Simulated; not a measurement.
# ZrO: trial inputs, part 2 of 2

The task: vary one input for ZrO at random, run each variation, and where one fails, undo its changes one group at a time.

DFT PBE, scalar-relativistic, plane waves, PAW for the reference; the trials change it, as their inputs show.

These settings were drawn at random to show what each does; none of the numbers is a converged property of the crystal.

The input of step 2, to which the differences refer:

```yaml
crystal:
  lattice:
    - [0.0, 2.312692, 2.312692]
    - [2.312692, 0.0, 2.312692]
    - [2.312692, 2.312692, 0.0]
  atoms:
    - { symbol: Zr, position: [0.0, 0.0, 0.0] }
    - { symbol: O, position: [0.5, 0.5, 0.5] }
basis:
  ecutwfc: 420
kpoints:
  mp_grid: { grid: [8, 8, 8] }
hamiltonian:
  xc: pbe
scf:
  occupations: { method: gaussian, width: 0.1 }
output:
  forces: true
  stress: true
  eigenvalues: true
```

### 7 Trial 5

Edit input.yaml of step 2 so:

```diff
@@ -8,4 +8,3 @@
     - { symbol: O, position: [0.5, 0.5, 0.5] }
-basis:
-  ecutwfc: 420
+basis: {}
 kpoints:
@@ -14,4 +13,7 @@
   xc: pbe
+  pseudopotentials: { kind: nc }
 scf:
-  occupations: { method: gaussian, width: 0.1 }
+  occupations: { method: fixed }
+  lower_state_search: "off"
+  max_iter: 87
 output:
```

On the command line:

```console
> dft run input.yaml --threads 1 --pin off --max-ram 1331MiB --backend cpu --events-out ev --progress --plain --runs-dir out
```

Standard output, shortened:

```text
Warning: RAYON_NUM_THREADS=1 ignored (pool sized by the plan → 1); use --threads N
[...]
Pseudopotentials: kind: nc
Pseudopotential: Zr, nc, valence charge 12, recommended cutoff 897.975746 eV (normal), Zr.nc.paw
Pseudopotential: O, nc, valence charge 6, recommended cutoff 1240 eV (normal), O.nc.paw
Functional definition: PBE
[...]
Crystal: 2 atoms, lattice volume = 24.739 Å³
Basis set: ecut = 1240 eV, 2445 PW (Γ), exchange–correlation on 80×80×80 points (8 copies of the dense FFT grid, shifted against one another)
Bands: 13, of which v1, the nominal top of the filled ones, is band 9 counted from 1 (8 counted from 0)
Symmetry: 48 space group operations
Space group: Fm-3m (ITA 225), of the structure as read, at distance tolerance 2.9e-5 Å
k-points: 29 of 512
[...]
SCF iter   1: F=—  HF=-1843.721491 eV  |F-HF|=—  |Δ(HF+E_count)|=         —  Δρ=1.03e-1  dr2=2.19e0  ethr=3.10e-3  ⟨swp⟩=5.0  Hψ=1963  notcnv=0  defer=43
[...]
SCF iter   9: F=-1843.252473 eV  HF=-1843.252473 eV  |F-HF|=3.82e-8  |Δ(HF+E_count)|=   7.82e-7  Δρ=1.46e-5  dr2=4.66e-8  ethr=5.56e-10  ⟨swp⟩=8.8  Hψ=2860  notcnv=0
WARN: a fill by count may have filled part of one level: at k-index 0 the highest filled band, 16.994097 eV, and the lowest empty band, 16.994097 eV, stand 0.000e0 eV apart, within the solve's uncertainty, 3.162e-4 eV. If they are one level, whatever splits it, however little, can move [...]
SCF converged after 9 iterations
Free energy (F): -1843.252473 eV
[...]
E sigma→0 (E₀):  -1843.252473 eV
Fermi energy:    18.757044 eV
[...]
--- Forces (eV/Å), atoms counted from 1 ---
  atom   1  Zr    -0.00000000     0.00000000    -0.00000000
  atom   2  O      0.00000000    -0.00000000     0.00000000
[...]
--- Stress (GPa, compression-positive) ---
       -2.521917       0.000000       0.000000
       -0.000000      -2.521917      -0.000000
        0.000000      -0.000000      -2.521917
  P = ⅓ Tr σ = -2.5219 GPa (-25.219 kbar)
--- Band table (eV; the first three rows and the last of 29) ---
  k-point 0: bands = ["-32.2472", "-9.9073", "-9.9073", "-9.9073", "-3.5212", "12.2132", "12.2132", "12.2132", "16.9941", "16.9941", "16.9941", "17.2014", "18.9909"]
[...]
```

Run time: 5.7 s. Hardware: 1 thread of an x86-64 CPU, shared host; peak memory 0.32 GiB.

The run converges in 9 SCF iterations on 29 irreducible k-points: pressure -2.52 GPa, no gap on the mesh. It warns that bands overlap at the filling.

### 8 Trial 6

Input file input.yaml:

```yaml
crystal:
  lattice:
    - [0.0, 2.3506117232, 2.3506117232]
    - [2.3506117232, 0.0, 2.3506117232]
    - [2.3506117232, 2.3506117232, 0.0]
  atoms:
    - { symbol: Zr, position: [0.0, 0.0, 0.0] }
    - { symbol: O, position: [0.5, 0.5, 0.5] }
basis:
  ecutwfc: 590
kpoints:
  mp_grid: { grid: [6, 6, 6] }
hamiltonian:
  xc: pbe
  dispersion: d3bjatm
scf:
  occupations: { method: gaussian, width: 0.1 }
  max_iter: 100
output:
  forces: false
  stress: true
  eigenvalues: true
relax:
  adjacent_minimum: "off"
  f_tol: 0.02
  max_steps: 30
```

On the command line:

```console
> dft run input.yaml --threads 1 --pin off --max-ram 1331MiB --backend cpu --events-out ev --progress --plain --runs-dir out
```

Standard output, shortened:

```text
Warning: output.stress: scf.convergence.dr2_threshold = 1e-7 eV (the SCF's general default) is looser than the 2e-10 eV advised for a printed stress (1e-10 eV for each atom of the cell: 2). What an SCF threshold leaves in a stress goes as its square root, and in the free energy as the [...]
Warning: RAYON_NUM_THREADS=1 ignored (pool sized by the plan → 1); use --threads N
[...]
Pseudopotentials: kind: paw
Pseudopotential: Zr, paw, valence charge 12, recommended cutoff 420 eV (normal), Zr.paw
Pseudopotential: O, paw, valence charge 6, recommended cutoff 420 eV (normal), O.paw
Functional definition: PBE
[...]
Crystal: 2 atoms, lattice volume = 25.976 Å³
Basis set: ecut = 590 eV, 869 PW (Γ), exchange–correlation on 54×54×54 points (8 copies of the dense FFT grid, shifted against one another)
Bands: 13, of which v1, the nominal top of the filled ones, is band 9 counted from 1 (8 counted from 0)
Symmetry: 48 space group operations
Space group: Fm-3m (ITA 225), of the structure as read, at distance tolerance 3.0e-5 Å
k-points: 16 of 216
[...]
SCF converged after 6 iterations
Free energy (F): -4753.849125 eV
[...]
E sigma→0 (E₀):  -4753.841760 eV
Entropy (-TS):   -0.014730 eV (-7.365 meV/atom)
Fermi energy:    16.860412 eV
[...]
--- Forces (eV/Å), atoms counted from 1 ---
  atom   1  Zr    -0.00000000     0.00000000    -0.00000000
  atom   2  O      0.00000000    -0.00000000    -0.00000000
[...]
--- Stress (GPa, compression-positive) ---
      -15.339181      -0.000000      -0.000000
       -0.000000     -15.339181      -0.000000
        0.000000      -0.000000     -15.339181
  P = ⅓ Tr σ = -15.3392 GPa (-153.392 kbar)
--- Band table (eV; the first three rows and the last of 16) ---
  k-point 0: bands = ["-33.2687", "-10.9769", "-10.9769", "-10.9769", "-4.3795", "11.2754", "11.2754", "11.2754", "15.8950", "16.0627", "16.0627", "16.0627", "17.9516"]
[...]
--- Relaxed structure (1 steps of the walk, 1 accepted, 0 SCFs on fresh bases) ---
  F+E_penalty+E_count = -4753.84912508 eV   max|allowed force component| = 6.311e-29 eV/Å
  atoms:
    - { symbol: Zr, position: [0.0, 0.0, 0.0] }
    - { symbol: O, position: [0.49999999999999994, 0.49999999999999994, 0.49999999999999994] }
```

Run time: 2.3 s. Hardware: 1 thread of an x86-64 CPU, shared host; peak memory 0.31 GiB.

The relaxation ends after 1 steps and 6 SCF iterations, 0.00 meV per atom under its start, at 12.99 Å³/atom: pressure -15.34 GPa, no gap on the mesh.

### 9 Trial 7

Edit input.yaml of step 2 so:

```diff
@@ -14,2 +14,3 @@
   xc: pbe
+  dispersion: d3bjatm
 scf:
@@ -19,2 +20,2 @@
   stress: true
-  eigenvalues: true
+  eigenvalues: false
```

On the command line:

```console
> dft run input.yaml --threads 1 --pin off --max-ram 1331MiB --backend cpu --events-out ev --progress --plain --runs-dir out
```

Standard output, shortened:

```text
settings of this run that can trade accuracy for cost: output.eigenvalues: false. Do not mix this run's numbers with those of runs without the same settings; the input reference describes each key
Warning: RAYON_NUM_THREADS=1 ignored (pool sized by the plan → 1); use --threads N
[...]
Pseudopotentials: kind: paw
Pseudopotential: Zr, paw, valence charge 12, recommended cutoff 420 eV (normal), Zr.paw
Pseudopotential: O, paw, valence charge 6, recommended cutoff 420 eV (normal), O.paw
Functional definition: PBE
[...]
Crystal: 2 atoms, lattice volume = 24.739 Å³
Basis set: ecut = 420 eV, 531 PW (Γ), exchange–correlation on 48×48×48 points (8 copies of the dense FFT grid, shifted against one another)
Bands: 13, of which v1, the nominal top of the filled ones, is band 9 counted from 1 (8 counted from 0)
Symmetry: 48 space group operations
Space group: Fm-3m (ITA 225), of the structure as read, at distance tolerance 2.9e-5 Å
k-points: 29 of 512
[...]
SCF iter   1: F=—  HF=-4753.991135 eV  |F-HF|=—  |Δ(HF+E_count)|=         —  Δρ=4.67e-3  dr2=5.30e-3  ethr=1.77e-3  ⟨swp⟩=5.0  Hψ=1836  notcnv=0
[...]
SCF iter   6: F=-4753.989903 eV  HF=-4753.989903 eV  |F-HF|=1.73e-9  |Δ(HF+E_count)|=   6.91e-9  Δρ=4.23e-6  dr2=2.93e-9  ethr=3.81e-10  ⟨swp⟩=2.2  Hψ=1255  notcnv=0
[...]
SCF converged after 6 iterations
Free energy (F): -4753.989903 eV
[...]
E sigma→0 (E₀):  -4753.986833 eV
Entropy (-TS):   -0.006140 eV (-3.070 meV/atom)
Fermi energy:    17.965462 eV
[...]
--- Forces (eV/Å), atoms counted from 1 ---
  atom   1  Zr    -0.00000000     0.00000000     0.00000000
  atom   2  O      0.00000000    -0.00000000    -0.00000000
[...]
--- Stress (GPa, compression-positive) ---
       -6.898845       0.000000      -0.000000
        0.000000      -6.898845       0.000000
        0.000000       0.000000      -6.898845
  P = ⅓ Tr σ = -6.8988 GPa (-68.988 kbar)
settings of this run that can trade accuracy for cost: output.eigenvalues: false. Do not mix this run's numbers with those of runs without the same settings; the input reference describes each key
```

Run time: 2 s. Hardware: 1 thread of an x86-64 CPU, shared host; peak memory 0.3 GiB.

The run converges in 6 SCF iterations on 29 irreducible k-points: pressure -6.90 GPa.

### 10 Results

This closing draws on all 2 parts.

| trial | keys drawn | first outcome | set back | last run, energy against the reference (per atom) | its CPU time |
| --- | --- | --- | --- | --- | --- |
| 1 | the task, the functional, the grid and accuracy keys | converged | none | n/a | 40 s |
| 2 | the wavefunction cutoff, the occupations, the spin settings | converged | none | -11.0 meV | 5.8 s |
| 3 | the Hubbard term | converged | none | n/a | 4 s |
| 4 | the structure, the charge, the dispersion correction, the mixing | converged | none | n/a | 2.5 s |
| 5 | the occupations, the potentials, the search for lower states | converged | none | n/a | 5.6 s |
| 6 | the structure, the dispersion correction, the wavefunction cutoff, the SCF limits, the k-points, the outputs asked, the task | converged | none | n/a | 2.3 s |
| 7 | the dispersion correction, the outputs asked | converged | none | n/a | 2 s |

Of the 7 drawn inputs in this table 7 converged at once. Energies (at zero smearing) are compared only where functional, U, dispersion, potentials, charge, fields and number of atoms are the reference's. These settings were drawn at random to show what each does; none of the numbers is a converged property of the crystal.
